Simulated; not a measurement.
Two runs on TiRu

The cell is COD entry 1527977, as deposited and not checked against the literature; nothing was relaxed. The listed cell was then made from it by scaling, straining or moving an atom.

First run: DFT, PBE, all-electron LAPW, scalar-relativistic.

Command: `dft run input.yaml --threads 1 --pin off --max-ram 2048MiB --backend cpu --events-out ev --progress --plain --runs-dir out` The run took 25 s on 1 thread of Arm Neoverse V1, on a shared host, peak memory 0.44 GiB.

```yaml
crystal:
  lattice:
    - [3.1172876264, 0.0, 0.0]
    - [0.0, 3.1172876264, 0.0]
    - [0.0, 0.0, 3.1172876264]
  atoms:
    - { symbol: Ti, position: [0.5, 0.5, 0.5] }
    - { symbol: Ru, position: [0.0, 0.0, 0.0] }
kpoints:
  mp_grid: { grid: [12, 12, 12] }
scf:
  occupations: { method: fermi_dirac, width: 0.05 }
hamiltonian:
  xc: pbe
  pseudopotentials: { kind: all_electron, lapw: { basis_error: 0.0005 } }
output:
  forces: true
  stress: true
  eigenvalues: true
```

Result: converged; pressure -6.92 GPa; no gap on the k mesh; 10 SCF iterations.

A second input differs as follows:

```diff
@@ -10,5 +10,6 @@
   mp_grid: { grid: [12, 12, 12] }
 scf:
-  occupations: { method: fermi_dirac, width: 0.05 }
+  occupations: { method: gaussian, width: 2.0 }
+  max_iter: 75
 hamiltonian:
   xc: pbe
```

**Question.** What is wrong with it, and what does the program do?

**Answer.** The fault is a smearing of electronvolts. The run converged; energy at zero smearing +216.6 meV/atom from the first run; pressure 8.33 GPa; no gap on the k mesh; 9 SCF iterations. Such numbers aren't properties of the crystal. The log ends:
```
  atom   2  Ru    -0.00000000     0.00000000    -0.00000000
  max |Σ_I F_I| component: 7.23e-30 eV/Å
--- Stress (GPa, compression-positive) ---
        8.325631      -0.000000       0.000000
       -0.000000       8.325631       0.000000
        0.000000       0.000000       8.325631
  P = ⅓ Tr σ = 8.3256 GPa (83.256 kbar)
--- Band table (eV; the first three rows and the last of 84) ---
  k-point 0: bands = ["-249.8540", "-249.8540", "-249.8278", "-249.8278", "-249.8278", "-53.0780", "-37.0927", "-23.0459", "-23.0459", "-23.0459", "-13.2769", "-13.2769", "-13.2769", "12.4471", "14.9009", "14.9009", "18.1359", "18.1359", "18.1359", "21.2288", "21.2288", "22.9137", "22.9137", "22.9137", "28.4983", "28.4983", "28.4983"]
  k-point 1: bands = ["-249.8540", "-249.8540", "-249.8278", "-249.8278", "-249.8278", "-53.0774", "-37.0917", "-23.0537", "-23.0448", "-23.0448", "-13.2918", "-13.2769", "-13.2769", "12.5852", "14.9652", "14.9979", "18.1097", "18.1097", "18.1775", "21.1062", "21.2715", "22.6676", "22.6676", "22.8465", "27.9874", "28.9081", "28.9081"]
  k-point 2: bands = ["-249.8540", "-249.8540", "-249.8278", "-249.8278", "-249.8278", "-53.0757", "-37.0891", "-23.0748", "-23.0419", "-23.0419", "-13.3321", "-13.2770", "-13.2770", "12.9846", "15.1528", "15.2693", "18.0412", "18.0412", "18.2969", "20.7613", "21.3838", "22.1040", "22.1040", "22.6577", "26.7845", "29.9593", "29.9593"]
  k-point 83: bands = ["-249.8540", "-249.8540", "-249.8278", "-249.8278", "-249.8278", "-53.0517", "-37.0391", "-23.1433", "-23.1433", "-23.1433", "-13.4538", "-13.4538", "-13.4538", "16.1825", "16.1825", "16.1825", "18.3658", "18.3658", "18.3658", "19.9902", "19.9902", "22.7321", "22.7321", "28.6073", "29.3265", "29.3265", "29.3265"]
```
